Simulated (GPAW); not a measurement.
# MgSe (F-43m) in GPAW: further runs

Aim: see how the results for MgSe move with the level of theory and the settings. Levels: PBE+D3(BJ)+ATM, PBE. Tasks: relaxation of cell and atoms, single point.

All numbers are computed with GPAW 26.7.0; they aren't measurements. Logs are shortened: lines on timing, memory, paths and dates and some standing lists are left out, and cuts for length are marked. The log counts tension as positive stress, the text compression.

**1. The structure**

The structure is cubic, space group F-43m (No. 216). Conventional cell: a = 5.938 Å, b = 5.938 Å, c = 5.938 Å, α = 90.00°, β = 90.00°, γ = 90.00°. Around Se (site symmetry -43m) lie 4 Mg at 2.57 Å. Mg (site symmetry -43m) has 4 Se at 2.57 Å as nearest neighbours.

The cell comes from a database or a generator and needn't be the stable form of this composition.

**2. Relaxation of cell and atoms, PBE+D3(BJ)+ATM**

File run.py:

```python
from ase.calculators.mixing import SumCalculator
from ase.filters import FrechetCellFilter
from ase.io import read, write
from ase.optimize import BFGS
from dftd3.ase import DFTD3
from gpaw import GPAW, PW

atoms = read('POSCAR')

calc = GPAW(mode=PW(800),
            xc='PBE',
            kpts={'size': (8, 8, 8), 'gamma': True},
            occupations={'name': 'fermi-dirac', 'width': 0.05},
            nbands=16,
            convergence={'density': 1e-05, 'forces': 0.0001},
            maxiter=150,
            txt='gpaw.txt')
atoms.calc = SumCalculator([calc, DFTD3(damping='d3bj', params_tweaks=dict(method='pbe', atm=True))])
opt = BFGS(FrechetCellFilter(atoms), trajectory='relax.traj', logfile='-')
done = opt.run(fmax=0.02, steps=60)
calc.write('gs.gpw')
write('result.traj', atoms)
print('Converged:', done)
print('Cell:', atoms.cell.cellpar().round(4))
print('Volume:', round(atoms.get_volume(), 4))
print(atoms.get_scaled_positions().round(5))
```

File POSCAR:

```
MgSe
1.0
    0.0000000000      2.9689276942      2.9689276942
    2.9689276942      0.0000000000      2.9689276942
    2.9689276942      2.9689276942      0.0000000000
Se Mg
1 1
Direct
    0.7500000000      0.7500000000      0.7500000000
    0.0000000000      0.0000000000      0.0000000000
```

Potentials or basis: GPAW PAW data sets (gpaw-data 1.2.1), pw.

Run with:

```
> OMP_NUM_THREADS=1 python run.py
```

gpaw.txt:

```text
__  _  _
 | _ |_)|_||  |
 |__||  | ||/\| - 26.7.0

Input parameters:
  mode=PW(ecut=800.0),
  convergence={'density': 1e-05, 'forces': 0.0001},
  kpts=MonkhorstPack(size=(8, 8, 8), gamma=True),
  maxiter=150,
  nbands=16,
  occupations=Occupations(name='fermi-dirac', width=0.05),
  xc=XC(name='PBE')

Diagonalizing LCAO Hamiltonian
Converting LCAO to pw mode

                     Se

       Mg

Atoms  # Å, Bohr magnetons
|   | symbol |        x |        y |        z |    initial magnetic moments |
|---|--------|----------|----------|----------|-----------------------------|
| 0 |     Se | 4.453392 | 4.453392 | 4.453392 | ( 0.0000,  0.0000,  0.0000) |
| 1 |     Mg | 0.000000 | 0.000000 | 0.000000 | ( 0.0000,  0.0000,  0.0000) |

Unit cell  # Å
| periodic |        x |        y |        z |  lengths |    angles |
|----------|----------|----------|----------|----------|-----------|
|      yes | 0.000000 | 2.968928 | 2.968928 | 4.198698 | 60.000000 |
|      yes | 2.968928 | 0.000000 | 2.968928 | 4.198698 | 60.000000 |
|      yes | 2.968928 | 2.968928 | 0.000000 | 4.198698 | 60.000000 |

Number of symmetries: 24
Symmetry operations  # r_c * U_cc + t_c -> r_c
|    | kind |            matrix            |
|----|------|------------------------------|
|  0 |  E   |  1, 0, 0,  0, 1, 0,  0, 0, 1 |
|  1 |  σ   |  1, 0, 0,  0, 0, 1,  0, 1, 0 |
|  2 |  σ   |  1, 0,-1,  0, 1,-1,  0, 0,-1 |
|  3 |  C3  |  1, 0,-1,  0, 0,-1,  0, 1,-1 |
|  4 |  C3  |  1,-1, 0,  0,-1, 1,  0,-1, 0 |
|  5 |  σ   |  1,-1, 0,  0,-1, 0,  0,-1, 1 |
|  6 |  σ   |  0, 1, 0,  1, 0, 0,  0, 0, 1 |
|  7 |  C3  |  0, 1, 0,  0, 0, 1,  1, 0, 0 |
|  8 |  C2  |  0, 1,-1,  1, 0,-1,  0, 0,-1 |
|  9 |  S4  |  0, 1,-1,  0, 0,-1,  1, 0,-1 |
| 10 |  C3  |  0, 0, 1,  1, 0, 0,  0, 1, 0 |
| 11 |  σ   |  0, 0, 1,  0, 1, 0,  1, 0, 0 |
| 12 |  S4  |  0, 0,-1,  1, 0,-1,  0, 1,-1 |
| 13 |  C3  |  0, 0,-1,  0, 1,-1,  1, 0,-1 |
| 14 |  S4  |  0,-1, 1,  1,-1, 0,  0,-1, 0 |
| 15 |  C2  |  0,-1, 1,  0,-1, 0,  1,-1, 0 |
| 16 |  C3  |  0,-1, 0,  1,-1, 0,  0,-1, 1 |
| 17 |  S4  |  0,-1, 0,  0,-1, 1,  1,-1, 0 |
| 18 |  S4  | -1, 1, 0, -1, 0, 1, -1, 0, 0 |
| 19 |  C3  | -1, 1, 0, -1, 0, 0, -1, 0, 1 |
| 20 |  C3  | -1, 0, 1, -1, 1, 0, -1, 0, 0 |
| 21 |  S4  | -1, 0, 1, -1, 0, 0, -1, 1, 0 |
| 22 |  σ   | -1, 0, 0, -1, 1, 0, -1, 0, 1 |
| 23 |  C2  | -1, 0, 0, -1, 0, 1, -1, 1, 0 |

BZ-sampling:
  Number of BZ points: 512
  Number of IBZ points: 29

  Monkhorst-Pack size: [8, 8, 8]
  Monkhorst-Pack shift: [0.0625, 0.0625, 0.0625]

K-points  # in reciprocal-cell coordinates
|     |                                coordinates |     weight |
|-----|--------------------------------------------|------------|
|   0 | (  0.00000000,   0.00000000,   0.00000000) | 0.00195312 |
|   1 | (  0.12500000,   0.12500000,   0.00000000) | 0.01171875 |
|   2 | (  0.12500000,   0.12500000,   0.12500000) | 0.01562500 |
|   3 | (  0.25000000,   0.12500000,   0.12500000) | 0.02343750 |
|   4 | (  0.25000000,   0.25000000,   0.00000000) | 0.01171875 |
|   5 | (  0.25000000,   0.25000000,   0.12500000) | 0.04687500 |
|   6 | (  0.25000000,   0.25000000,   0.25000000) | 0.01562500 |
|   7 | (  0.37500000,   0.25000000,  -0.37500000) | 0.04687500 |
|   8 | (  0.37500000,   0.25000000,   0.12500000) | 0.04687500 |
|   9 | (  0.37500000,   0.25000000,   0.25000000) | 0.04687500 |
| ... |                                            |            |
|  28 | (  0.50000000,   0.50000000,   0.50000000) | 0.00781250 |
[... 141 lines left out ...]
Fermi level: 3.027
Eigenvalues  # (at kpt = [0.000, 0.000, 0.000])
| band index |      eig [eV] | occ [0-2] |
|------------|---------------|-----------|
|          0 |       -72.442 |     2.000 |
|          1 |       -39.221 |     2.000 |
|          2 |       -39.221 |     2.000 |
|          3 |       -39.221 |     2.000 |
|          4 |        -9.569 |     2.000 |
|          5 |         2.036 |     2.000 |
[... 8 lines left out ...]
|         14 |        13.791 |     0.000 |
|         15 |        14.613 |     0.000 |

Gap: 2.677 eV
Transition (v -> c):
  (s=0, k=0, n=7, [0.00, 0.00, 0.00]) -> (s=0, k=0, n=8, [0.00, 0.00, 0.00])
No difference between direct/indirect transitions

Stress tensor  # eV/Ang^3
|         x |         y |         z |
|-----------|-----------|-----------|
| -0.008519 |  0.000000 | -0.000000 |
|  0.000000 | -0.008519 | -0.000000 |
| -0.000000 | -0.000000 | -0.008519 |

Forces  # eV/Ang
|        x |        y |        z |
|----------|----------|----------|
| -0.00000 | -0.00000 | -0.00000 |  # Se   0
| -0.00000 | -0.00000 | -0.00000 |  # Mg   1

Interpolating wave functions to new cell

                     Se

       Mg

Atoms  # Å, Bohr magnetons
|   | symbol |         x |         y |        z |    initial magnetic moments |
|---|--------|-----------|-----------|----------|-----------------------------|
| 0 |     Se |  4.451195 |  4.451195 | 4.451195 | ( 0.0000,  0.0000,  0.0000) |
| 1 |     Mg | -0.000000 | -0.000000 | 0.000000 | ( 0.0000,  0.0000,  0.0000) |

Unit cell  # Å
| periodic |         x |        y |        z |  lengths |    angles |
|----------|-----------|----------|----------|----------|-----------|
|      yes | -0.000000 | 2.967463 | 2.967463 | 4.196626 | 60.000000 |
|      yes |  2.967463 | 0.000000 | 2.967463 | 4.196626 | 60.000000 |
|      yes |  2.967463 | 2.967463 | 0.000000 | 4.196626 | 60.000000 |

Number of symmetries: 24
Symmetry operations  # r_c * U_cc + t_c -> r_c
|    | kind |            matrix            |
|----|------|------------------------------|
|  0 |  E   |  1, 0, 0,  0, 1, 0,  0, 0, 1 |
|  1 |  σ   |  1, 0, 0,  0, 0, 1,  0, 1, 0 |
|  2 |  σ   |  1, 0,-1,  0, 1,-1,  0, 0,-1 |
|  3 |  C3  |  1, 0,-1,  0, 0,-1,  0, 1,-1 |
|  4 |  C3  |  1,-1, 0,  0,-1, 1,  0,-1, 0 |
|  5 |  σ   |  1,-1, 0,  0,-1, 0,  0,-1, 1 |
|  6 |  σ   |  0, 1, 0,  1, 0, 0,  0, 0, 1 |
|  7 |  C3  |  0, 1, 0,  0, 0, 1,  1, 0, 0 |
|  8 |  C2  |  0, 1,-1,  1, 0,-1,  0, 0,-1 |
|  9 |  S4  |  0, 1,-1,  0, 0,-1,  1, 0,-1 |
| 10 |  C3  |  0, 0, 1,  1, 0, 0,  0, 1, 0 |
| 11 |  σ   |  0, 0, 1,  0, 1, 0,  1, 0, 0 |
| 12 |  S4  |  0, 0,-1,  1, 0,-1,  0, 1,-1 |
| 13 |  C3  |  0, 0,-1,  0, 1,-1,  1, 0,-1 |
| 14 |  S4  |  0,-1, 1,  1,-1, 0,  0,-1, 0 |
| 15 |  C2  |  0,-1, 1,  0,-1, 0,  1,-1, 0 |
| 16 |  C3  |  0,-1, 0,  1,-1, 0,  0,-1, 1 |
| 17 |  S4  |  0,-1, 0,  0,-1, 1,  1,-1, 0 |
| 18 |  S4  | -1, 1, 0, -1, 0, 1, -1, 0, 0 |
| 19 |  C3  | -1, 1, 0, -1, 0, 0, -1, 0, 1 |
| 20 |  C3  | -1, 0, 1, -1, 1, 0, -1, 0, 0 |
| 21 |  S4  | -1, 0, 1, -1, 0, 0, -1, 1, 0 |
| 22 |  σ   | -1, 0, 0, -1, 1, 0, -1, 0, 1 |
| 23 |  C2  | -1, 0, 0, -1, 0, 1, -1, 1, 0 |

BZ-sampling:
  Number of BZ points: 512
  Number of IBZ points: 29

  Monkhorst-Pack size: [8, 8, 8]
  Monkhorst-Pack shift: [0.0625, 0.0625, 0.0625]

K-points  # in reciprocal-cell coordinates
|     |                                coordinates |     weight |
|-----|--------------------------------------------|------------|
|   0 | (  0.00000000,   0.00000000,   0.00000000) | 0.00195312 |
|   1 | (  0.12500000,   0.12500000,   0.00000000) | 0.01171875 |
|   2 | (  0.12500000,   0.12500000,   0.12500000) | 0.01562500 |
|   3 | (  0.25000000,   0.12500000,   0.12500000) | 0.02343750 |
|   4 | (  0.25000000,   0.25000000,   0.00000000) | 0.01171875 |
|   5 | (  0.25000000,   0.25000000,   0.12500000) | 0.04687500 |
|   6 | (  0.25000000,   0.25000000,   0.25000000) | 0.01562500 |
|   7 | (  0.37500000,   0.25000000,  -0.37500000) | 0.04687500 |
|   8 | (  0.37500000,   0.25000000,   0.12500000) | 0.04687500 |
|   9 | (  0.37500000,   0.25000000,   0.25000000) | 0.04687500 |
| ... |                                            |            |
|  28 | (  0.50000000,   0.50000000,   0.50000000) | 0.00781250 |
[... 138 lines left out ...]
Fermi level: 3.395
Eigenvalues  # (at kpt = [0.000, 0.000, 0.000])
| band index |      eig [eV] | occ [0-2] |
|------------|---------------|-----------|
|          0 |       -72.428 |     2.000 |
|          1 |       -39.206 |     2.000 |
|          2 |       -39.206 |     2.000 |
|          3 |       -39.206 |     2.000 |
|          4 |        -9.563 |     2.000 |
|          5 |         2.047 |     2.000 |
[... 8 lines left out ...]
|         14 |        13.812 |     0.000 |
|         15 |        14.630 |     0.000 |

Gap: 2.683 eV
Transition (v -> c):
  (s=0, k=0, n=7, [0.00, 0.00, 0.00]) -> (s=0, k=0, n=8, [0.00, 0.00, 0.00])
No difference between direct/indirect transitions

Stress tensor  # eV/Ang^3
|         x |         y |         z |
|-----------|-----------|-----------|
| -0.008989 | -0.000000 |  0.000000 |
| -0.000000 | -0.008989 | -0.000000 |
|  0.000000 | -0.000000 | -0.008989 |

Forces  # eV/Ang
|        x |        y |        z |
|----------|----------|----------|
|  0.00000 | -0.00000 | -0.00000 |  # Se   0
| -0.00000 |  0.00000 |  0.00000 |  # Mg   1

Interpolating wave functions to new cell

                     Se

       Mg

Atoms  # Å, Bohr magnetons
|   | symbol |         x |        y |        z |    initial magnetic moments |
|---|--------|-----------|----------|----------|-----------------------------|
| 0 |     Se |  4.440344 | 4.440344 | 4.440344 | ( 0.0000,  0.0000,  0.0000) |
| 1 |     Mg | -0.000000 | 0.000000 | 0.000000 | ( 0.0000,  0.0000,  0.0000) |

Unit cell  # Å
| periodic |        x |        y |        z |  lengths |    angles |
|----------|----------|----------|----------|----------|-----------|
|      yes | 0.000000 | 2.960230 | 2.960230 | 4.186397 | 60.000000 |
|      yes | 2.960230 | 0.000000 | 2.960230 | 4.186397 | 60.000000 |
|      yes | 2.960230 | 2.960230 | 0.000000 | 4.186397 | 60.000000 |

Number of symmetries: 24
Symmetry operations  # r_c * U_cc + t_c -> r_c
|    | kind |            matrix            |
|----|------|------------------------------|
|  0 |  E   |  1, 0, 0,  0, 1, 0,  0, 0, 1 |
|  1 |  σ   |  1, 0, 0,  0, 0, 1,  0, 1, 0 |
|  2 |  σ   |  1, 0,-1,  0, 1,-1,  0, 0,-1 |
|  3 |  C3  |  1, 0,-1,  0, 0,-1,  0, 1,-1 |
|  4 |  C3  |  1,-1, 0,  0,-1, 1,  0,-1, 0 |
|  5 |  σ   |  1,-1, 0,  0,-1, 0,  0,-1, 1 |
|  6 |  σ   |  0, 1, 0,  1, 0, 0,  0, 0, 1 |
|  7 |  C3  |  0, 1, 0,  0, 0, 1,  1, 0, 0 |
|  8 |  C2  |  0, 1,-1,  1, 0,-1,  0, 0,-1 |
|  9 |  S4  |  0, 1,-1,  0, 0,-1,  1, 0,-1 |
| 10 |  C3  |  0, 0, 1,  1, 0, 0,  0, 1, 0 |
| 11 |  σ   |  0, 0, 1,  0, 1, 0,  1, 0, 0 |
| 12 |  S4  |  0, 0,-1,  1, 0,-1,  0, 1,-1 |
| 13 |  C3  |  0, 0,-1,  0, 1,-1,  1, 0,-1 |
| 14 |  S4  |  0,-1, 1,  1,-1, 0,  0,-1, 0 |
| 15 |  C2  |  0,-1, 1,  0,-1, 0,  1,-1, 0 |
| 16 |  C3  |  0,-1, 0,  1,-1, 0,  0,-1, 1 |
| 17 |  S4  |  0,-1, 0,  0,-1, 1,  1,-1, 0 |
| 18 |  S4  | -1, 1, 0, -1, 0, 1, -1, 0, 0 |
| 19 |  C3  | -1, 1, 0, -1, 0, 0, -1, 0, 1 |
| 20 |  C3  | -1, 0, 1, -1, 1, 0, -1, 0, 0 |
| 21 |  S4  | -1, 0, 1, -1, 0, 0, -1, 1, 0 |
| 22 |  σ   | -1, 0, 0, -1, 1, 0, -1, 0, 1 |
| 23 |  C2  | -1, 0, 0, -1, 0, 1, -1, 1, 0 |

BZ-sampling:
  Number of BZ points: 512
  Number of IBZ points: 29

  Monkhorst-Pack size: [8, 8, 8]
  Monkhorst-Pack shift: [0.0625, 0.0625, 0.0625]

K-points  # in reciprocal-cell coordinates
|     |                                coordinates |     weight |
|-----|--------------------------------------------|------------|
|   0 | (  0.00000000,   0.00000000,   0.00000000) | 0.00195312 |
|   1 | (  0.12500000,   0.12500000,   0.00000000) | 0.01171875 |
|   2 | (  0.12500000,   0.12500000,   0.12500000) | 0.01562500 |
|   3 | (  0.25000000,   0.12500000,   0.12500000) | 0.02343750 |
|   4 | (  0.25000000,   0.25000000,   0.00000000) | 0.01171875 |
|   5 | (  0.25000000,   0.25000000,   0.12500000) | 0.04687500 |
|   6 | (  0.25000000,   0.25000000,   0.25000000) | 0.01562500 |
|   7 | (  0.37500000,   0.25000000,  -0.37500000) | 0.04687500 |
|   8 | (  0.37500000,   0.25000000,   0.12500000) | 0.04687500 |
|   9 | (  0.37500000,   0.25000000,   0.25000000) | 0.04687500 |
| ... |                                            |            |
|  28 | (  0.50000000,   0.50000000,   0.50000000) | 0.00781250 |
[... 139 lines left out ...]
Fermi level: 3.491
Eigenvalues  # (at kpt = [0.000, 0.000, 0.000])
| band index |      eig [eV] | occ [0-2] |
|------------|---------------|-----------|
|          0 |       -72.356 |     2.000 |
|          1 |       -39.135 |     2.000 |
|          2 |       -39.135 |     2.000 |
|          3 |       -39.135 |     2.000 |
|          4 |        -9.533 |     2.000 |
|          5 |         2.100 |     2.000 |
[... 8 lines left out ...]
|         14 |        13.916 |     0.000 |
|         15 |        14.715 |     0.000 |

Gap: 2.715 eV
Transition (v -> c):
  (s=0, k=0, n=7, [0.00, 0.00, 0.00]) -> (s=0, k=0, n=8, [0.00, 0.00, 0.00])
No difference between direct/indirect transitions

Stress tensor  # eV/Ang^3
|         x |         y |         z |
|-----------|-----------|-----------|
| -0.011355 |  0.000000 | -0.000000 |
|  0.000000 | -0.011355 |  0.000000 |
| -0.000000 |  0.000000 | -0.011355 |

Forces  # eV/Ang
|        x |        y |        z |
|----------|----------|----------|
| -0.00000 |  0.00000 | -0.00000 |  # Se   0
| -0.00000 | -0.00000 | -0.00000 |  # Mg   1

# Writing to gs.gpw (mode='')
```

Run time: 47 s. Hardware: 1 thread of Arm Neoverse V2, shared host; peak memory 0.26 GiB.

What came out:

| Quantity | Value |
| --- | --- |
| Free energy | -8.1552 eV |
| Relaxed volume | 25.94 Å³/atom |
| Relaxed cell | a = 4.186 Å, b = 4.186 Å, c = 4.186 Å, α = 60.00°, β = 60.00°, γ = 60.00° |
| Space group after relaxing (to 0.05 Å) | F-43m (No. 216) |
| Energy gained by relaxing | 0.3 meV/atom |
| Ionic steps | 3 |
| Pressure after relaxing | 0.0 GPa |
| Band gap on the k mesh | 2.71 eV, direct |
| Dispersion energy per atom | -0.270 eV |

Step by step:
```
step  energy change (eV)  largest force (eV/Å)  pressure (GPa)  volume (Å³)
   1              0.0000                0.0000           -0.42        52.34
   2             -0.0002                0.0000           -0.35        52.26
   3             -0.0006                0.0000            0.00        51.88
```

Final structure:
```xyz
2
Lattice="0.0000 2.9602 2.9602 2.9602 0.0000 2.9602 2.9602 2.9602 0.0000" Properties=species:S:1:pos:R:3 pbc="T T T"
Se    4.4403    4.4403    4.4403
Mg    0.0000    0.0000    0.0000
```

Caveat: the real-space grid changes only in steps as the cell moves.

**3. Single point, PBE**

File run.py:

```python
from ase.dft.bandgap import bandgap
from ase.io import read, write
from ase.units import GPa
from gpaw import GPAW, PW

atoms = read('POSCAR')

calc = GPAW(mode=PW(550),
            xc='PBE',
            kpts={'size': (6, 6, 6), 'gamma': True},
            occupations={'name': 'fermi-dirac', 'width': 0.05},
            nbands=16,
            maxiter=120,
            txt='gpaw.txt')
atoms.calc = calc
energy = atoms.get_potential_energy()
forces = atoms.get_forces()
stress = atoms.get_stress()
calc.write('gs.gpw')
write('result.traj', atoms)
print(f'Energy: {energy:.6f} eV')
print('Forces (eV/A):')
print(forces.round(4))
print('Stress (GPa):', (stress / GPa).round(3))
print('Fermi level:', round(calc.get_fermi_level(), 4), 'eV')
print(f'Gap: {bandgap(calc)[0]:.4f} eV, direct: {bandgap(calc, direct=True)[0]:.4f} eV')
```

POSCAR is that of step 2.

Potentials or basis: GPAW PAW data sets (gpaw-data 1.2.1), pw.

Run with:

```
> OMP_NUM_THREADS=1 python run.py
```

Wall time 8.8 s (1 thread of Arm Neoverse V1, shared host); peak memory 0.14 GiB.

These settings aren't checked as converged: the numbers below hold their error.

What came out:

```
Free energy            : -7.6155 eV
Pressure               : 1.3 GPa
Band gap on the k mesh : 2.68 eV, direct
```

Caveat: the cutoff is short for stress and forces, so pressures can be off by a GPa or more.
